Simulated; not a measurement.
A relaxation of cell and atoms of TiAl2O5 (Cmcm) from a database structure with the program, at the level r2SCAN. It starts from the PBE minimum.

```yaml
crystal:
  lattice:
    - [1.8089702288, -4.7239797033, 0.0]
    - [1.8089702288, 4.7239797033, 0.0]
    - [0.0, 0.0, 9.7734709463]
  atoms:
    - { symbol: Ti, position: [0.3177483708, 0.6822516292, 0.75] }
    - { symbol: Ti, position: [0.6822516292, 0.3177483708, 0.25] }
    - { symbol: Al, position: [0.3591267671, 0.6408732329, 0.4445397126] }
    - { symbol: Al, position: [0.6408732329, 0.3591267671, 0.5554602874] }
    - { symbol: Al, position: [0.3591267671, 0.6408732329, 0.0554602874] }
    - { symbol: Al, position: [0.6408732329, 0.3591267671, 0.9445397126] }
    - { symbol: O, position: [0.1881141529, 0.8118858471, 0.5667718045] }
    - { symbol: O, position: [0.8118858471, 0.1881141529, 0.4332281955] }
    - { symbol: O, position: [0.8118858471, 0.1881141529, 0.0667718045] }
    - { symbol: O, position: [0.1881141529, 0.8118858471, 0.9332281955] }
    - { symbol: O, position: [0.4560228486, 0.5439771514, 0.6171612644] }
    - { symbol: O, position: [0.5439771514, 0.4560228486, 0.3828387356] }
    - { symbol: O, position: [0.7377114288, 0.2622885712, 0.75] }
    - { symbol: O, position: [0.2622885712, 0.7377114288, 0.25] }
    - { symbol: O, position: [0.4560228486, 0.5439771514, 0.8828387356] }
    - { symbol: O, position: [0.5439771514, 0.4560228486, 0.1171612644] }
kpoints:
  mp_grid: { grid: [8, 8, 2] }
hamiltonian:
  xc: r2scan
scf:
  occupations: { method: fermi_dirac, width: 0.02 }
relax:
  f_tol: 0.005
  cell: {}
```

The trajectory has 8 recorded frames, each with positions in Å and forces in eV/Å. The last, and any step after a large change of cell, is solved on a basis re-selected at its cell; pressure is positive in compression.

Step 1: energy 0.0 meV/atom from step 1, largest force component 0.106 eV/Å, pressure -5.77 GPa
```xyz
16
Lattice="1.8090 -4.7240 0.0000 1.8090 4.7240 0.0000 0.0000 0.0000 9.7735" Properties=species:S:1:pos:R:3:forces:R:3 pbc="T T T"
Ti    1.8090    1.7219    7.3301    0.0000   -0.0568    0.0000
Ti    1.8090   -1.7219    2.4434    0.0000    0.0568    0.0000
Al    1.8090    1.3310    4.3447    0.0000   -0.0637    0.0398
Al    1.8090   -1.3310    5.4288    0.0000    0.0637   -0.0398
Al    1.8090    1.3310    0.5420    0.0000   -0.0637   -0.0398
Al    1.8090   -1.3310    9.2314    0.0000    0.0637    0.0398
O     1.8090    2.9467    5.5393    0.0000   -0.1012   -0.0076
O     1.8090   -2.9467    4.2341    0.0000    0.1012    0.0076
O     1.8090   -2.9467    0.6526    0.0000    0.1012   -0.0076
O     1.8090    2.9467    9.1209    0.0000   -0.1012    0.0076
O     1.8090    0.4155    6.0318    0.0000    0.0745   -0.1061
O     1.8090   -0.4155    3.7417    0.0000   -0.0745    0.1061
O     1.8090   -2.2459    7.3301    0.0000   -0.0589    0.0000
O     1.8090    2.2459    2.4434    0.0000    0.0589    0.0000
O     1.8090    0.4155    8.6284    0.0000    0.0745    0.1061
O     1.8090   -0.4155    1.1451    0.0000   -0.0745   -0.1061
```

Step 2: energy -4.2 meV/atom from step 1, largest force component 0.134 eV/Å, pressure -2.67 GPa
```xyz
16
Lattice="1.8011 -4.6975 0.0000 1.8011 4.6975 0.0000 0.0000 0.0000 9.7247" Properties=species:S:1:pos:R:3:forces:R:3 pbc="T T T"
Ti    1.8011    1.7169    7.2936    0.0000    0.0196    0.0000
Ti    1.8011   -1.7169    2.4312    0.0000   -0.0196    0.0000
Al    1.8011    1.3234    4.3214    0.0000   -0.0560    0.0218
Al    1.8011   -1.3234    5.4033    0.0000    0.0560   -0.0218
Al    1.8011    1.3234    0.5410    0.0000   -0.0560   -0.0218
Al    1.8011   -1.3234    9.1838    0.0000    0.0560    0.0218
O     1.8011    2.9305    5.5131    0.0000   -0.0151   -0.0345
O     1.8011   -2.9305    4.2116    0.0000    0.0151    0.0345
O     1.8011   -2.9305    0.6507    0.0000    0.0151   -0.0345
O     1.8011    2.9305    9.0740    0.0000   -0.0151    0.0345
O     1.8011    0.4157    6.0021    0.0000   -0.0462   -0.1338
O     1.8011   -0.4157    3.7226    0.0000    0.0462    0.1338
O     1.8011   -2.2320    7.2936    0.0000    0.0227    0.0000
O     1.8011    2.2320    2.4312    0.0000   -0.0227    0.0000
O     1.8011    0.4157    8.5850    0.0000   -0.0462    0.1338
O     1.8011   -0.4157    1.1398    0.0000    0.0462   -0.1338
```

Step 3: energy -5.5 meV/atom from step 1, largest force component 0.029 eV/Å, pressure +0.15 GPa
```xyz
16
Lattice="1.7943 -4.6740 0.0000 1.7943 4.6740 0.0000 0.0000 0.0000 9.6758" Properties=species:S:1:pos:R:3:forces:R:3 pbc="T T T"
Ti    1.7943    1.7141    7.2569    0.0000    0.0286    0.0000
Ti    1.7943   -1.7141    2.4190    0.0000   -0.0286    0.0000
Al    1.7943    1.3153    4.2994    0.0000   -0.0104   -0.0017
Al    1.7943   -1.3153    5.3764    0.0000    0.0104    0.0017
Al    1.7943    1.3153    0.5385    0.0000   -0.0104    0.0017
Al    1.7943   -1.3153    9.1373    0.0000    0.0104   -0.0017
O     1.7943    2.9199    5.4827    0.0000   -0.0020   -0.0119
O     1.7943   -2.9199    4.1931    0.0000    0.0020    0.0119
O     1.7943   -2.9199    0.6448    0.0000    0.0020   -0.0119
O     1.7943    2.9199    9.0310    0.0000   -0.0020    0.0119
O     1.7943    0.4133    5.9694    0.0000    0.0018    0.0022
O     1.7943   -0.4133    3.7064    0.0000   -0.0018   -0.0022
O     1.7943   -2.2120    7.2569    0.0000    0.0204    0.0000
O     1.7943    2.2120    2.4190    0.0000   -0.0204    0.0000
O     1.7943    0.4133    8.5443    0.0000    0.0018   -0.0022
O     1.7943   -0.4133    1.1315    0.0000   -0.0018    0.0022
```

Step 4: energy -5.5 meV/atom from step 1, largest force component 0.019 eV/Å, pressure +0.04 GPa
```xyz
16
Lattice="1.7949 -4.6729 0.0000 1.7949 4.6729 0.0000 0.0000 0.0000 9.6778" Properties=species:S:1:pos:R:3:forces:R:3 pbc="T T T"
Ti    1.7949    1.7164    7.2584    0.0000    0.0185    0.0000
Ti    1.7949   -1.7164    2.4195    0.0000   -0.0185    0.0000
Al    1.7949    1.3142    4.3003    0.0000   -0.0047   -0.0008
Al    1.7949   -1.3142    5.3775    0.0000    0.0047    0.0008
Al    1.7949    1.3142    0.5386    0.0000   -0.0047    0.0008
Al    1.7949   -1.3142    9.1393    0.0000    0.0047   -0.0008
O     1.7949    2.9199    5.4828    0.0000    0.0002   -0.0010
O     1.7949   -2.9199    4.1951    0.0000   -0.0002    0.0010
O     1.7949   -2.9199    0.6438    0.0000   -0.0002   -0.0010
O     1.7949    2.9199    9.0340    0.0000    0.0002    0.0010
O     1.7949    0.4146    5.9711    0.0000   -0.0051   -0.0033
O     1.7949   -0.4146    3.7068    0.0000    0.0051    0.0033
O     1.7949   -2.2084    7.2584    0.0000    0.0107    0.0000
O     1.7949    2.2084    2.4195    0.0000   -0.0107    0.0000
O     1.7949    0.4146    8.5457    0.0000   -0.0051    0.0033
O     1.7949   -0.4146    1.1321    0.0000    0.0051   -0.0033
```

Step 5: energy -5.5 meV/atom from step 1, largest force component 0.008 eV/Å, pressure -0.01 GPa
```xyz
16
Lattice="1.7955 -4.6731 0.0000 1.7955 4.6731 0.0000 0.0000 0.0000 9.6743" Properties=species:S:1:pos:R:3:forces:R:3 pbc="T T T"
Ti    1.7955    1.7190    7.2557    0.0000    0.0077    0.0000
Ti    1.7955   -1.7190    2.4186    0.0000   -0.0077    0.0000
Al    1.7955    1.3135    4.2987    0.0000   -0.0007   -0.0031
Al    1.7955   -1.3135    5.3756    0.0000    0.0007    0.0031
Al    1.7955    1.3135    0.5385    0.0000   -0.0007    0.0031
Al    1.7955   -1.3135    9.1359    0.0000    0.0007   -0.0031
O     1.7955    2.9208    5.4800    0.0000   -0.0031    0.0057
O     1.7955   -2.9208    4.1943    0.0000    0.0031   -0.0057
O     1.7955   -2.9208    0.6428    0.0000    0.0031    0.0057
O     1.7955    2.9208    9.0315    0.0000   -0.0031   -0.0057
O     1.7955    0.4155    5.9693    0.0000   -0.0013   -0.0037
O     1.7955   -0.4155    3.7050    0.0000    0.0013    0.0037
O     1.7955   -2.2058    7.2557    0.0000    0.0010    0.0000
O     1.7955    2.2058    2.4186    0.0000   -0.0010    0.0000
O     1.7955    0.4155    8.5422    0.0000   -0.0013    0.0037
O     1.7955   -0.4155    1.1321    0.0000    0.0013   -0.0037
```

Step 6: energy -5.5 meV/atom from step 1, largest force component 0.008 eV/Å, pressure 0.00 GPa
```xyz
16
Lattice="1.7961 -4.6734 0.0000 1.7961 4.6734 0.0000 0.0000 0.0000 9.6694" Properties=species:S:1:pos:R:3:forces:R:3 pbc="T T T"
Ti    1.7961    1.7209    7.2520    0.0000   -0.0018    0.0000
Ti    1.7961   -1.7209    2.4173    0.0000    0.0018    0.0000
Al    1.7961    1.3132    4.2954    0.0000    0.0003    0.0017
Al    1.7961   -1.3132    5.3739    0.0000   -0.0003   -0.0017
Al    1.7961    1.3132    0.5393    0.0000    0.0003   -0.0017
Al    1.7961   -1.3132    9.1301    0.0000   -0.0003    0.0017
O     1.7961    2.9203    5.4784    0.0000    0.0078   -0.0073
O     1.7961   -2.9203    4.1910    0.0000   -0.0078    0.0073
O     1.7961   -2.9203    0.6437    0.0000   -0.0078   -0.0073
O     1.7961    2.9203    9.0256    0.0000    0.0078    0.0073
O     1.7961    0.4162    5.9661    0.0000   -0.0058   -0.0034
O     1.7961   -0.4162    3.7032    0.0000    0.0058    0.0034
O     1.7961   -2.2047    7.2520    0.0000    0.0007    0.0000
O     1.7961    2.2047    2.4173    0.0000   -0.0007    0.0000
O     1.7961    0.4162    8.5379    0.0000   -0.0058    0.0034
O     1.7961   -0.4162    1.1315    0.0000    0.0058   -0.0034
```

Step 7: energy -5.5 meV/atom from step 1, largest force component 0.002 eV/Å, pressure 0.00 GPa
```xyz
16
Lattice="1.7959 -4.6732 0.0000 1.7959 4.6732 0.0000 0.0000 0.0000 9.6704" Properties=species:S:1:pos:R:3:forces:R:3 pbc="T T T"
Ti    1.7959    1.7204    7.2528    0.0000   -0.0024    0.0000
Ti    1.7959   -1.7204    2.4176    0.0000    0.0024    0.0000
Al    1.7959    1.3133    4.2962    0.0000   -0.0009    0.0009
Al    1.7959   -1.3133    5.3742    0.0000    0.0009   -0.0009
Al    1.7959    1.3133    0.5390    0.0000   -0.0009   -0.0009
Al    1.7959   -1.3133    9.1313    0.0000    0.0009    0.0009
O     1.7959    2.9208    5.4783    0.0000   -0.0005    0.0003
O     1.7959   -2.9208    4.1921    0.0000    0.0005   -0.0003
O     1.7959   -2.9208    0.6431    0.0000    0.0005    0.0003
O     1.7959    2.9208    9.0273    0.0000   -0.0005   -0.0003
O     1.7959    0.4160    5.9667    0.0000    0.0002    0.0007
O     1.7959   -0.4160    3.7036    0.0000   -0.0002   -0.0007
O     1.7959   -2.2050    7.2528    0.0000    0.0011    0.0000
O     1.7959    2.2050    2.4176    0.0000   -0.0011    0.0000
O     1.7959    0.4160    8.5388    0.0000    0.0002   -0.0007
O     1.7959   -0.4160    1.1316    0.0000   -0.0002    0.0007
```

Step 8: energy -5.3 meV/atom from step 1, largest force component 0.002 eV/Å, pressure +0.02 GPa
```xyz
16
Lattice="1.7959 -4.6732 0.0000 1.7959 4.6732 0.0000 0.0000 0.0000 9.6704" Properties=species:S:1:pos:R:3:forces:R:3 pbc="T T T"
Ti    1.7959    1.7204    7.2528    0.0000   -0.0016    0.0000
Ti    1.7959   -1.7204    2.4176    0.0000    0.0016    0.0000
Al    1.7959    1.3133    4.2962    0.0000   -0.0008    0.0008
Al    1.7959   -1.3133    5.3742    0.0000    0.0008   -0.0008
Al    1.7959    1.3133    0.5390    0.0000   -0.0008   -0.0008
Al    1.7959   -1.3133    9.1313    0.0000    0.0008    0.0008
O     1.7959    2.9208    5.4783    0.0000   -0.0003    0.0004
O     1.7959   -2.9208    4.1921    0.0000    0.0003   -0.0004
O     1.7959   -2.9208    0.6431    0.0000    0.0003    0.0004
O     1.7959    2.9208    9.0273    0.0000   -0.0003   -0.0004
O     1.7959    0.4160    5.9667    0.0000   -0.0001    0.0007
O     1.7959   -0.4160    3.7036    0.0000    0.0001   -0.0007
O     1.7959   -2.2050    7.2528    0.0000    0.0011    0.0000
O     1.7959    2.2050    2.4176    0.0000   -0.0011    0.0000
O     1.7959    0.4160    8.5388    0.0000   -0.0001   -0.0007
O     1.7959   -0.4160    1.1316    0.0000    0.0001    0.0007
```

In 7 steps the volume changed by -2.8 %; between the first SCF and the last, each on a basis chosen for its cell, the energy fell by 5.3 meV an atom. At the end: it is orthorhombic, Cmcm (No. 63); a = 3.592 Å, b = 9.346 Å, c = 9.670 Å in the conventional setting, 10.15 Å³ an atom. Ti has 6 O at 1.83–2.14 Å; Al has 6 O at 1.83–2.08 Å; O has 3 Al at 1.85–2.00 Å and 1 Ti at 2.14 Å; O has 2 Al at 1.83–1.90 Å and 1 Ti at 1.83 Å; O has 2 Ti at 1.95 Å and 2 Al at 2.08 Å.

It took 31 s on 1 × NVIDIA H100 80GB HBM3 with 2 threads of AMD EPYC 7R13 Processor (Zen 3), on a shared host; peak host memory 1.3 GiB.

The values are computed, spin-unpolarised, and not measurements.
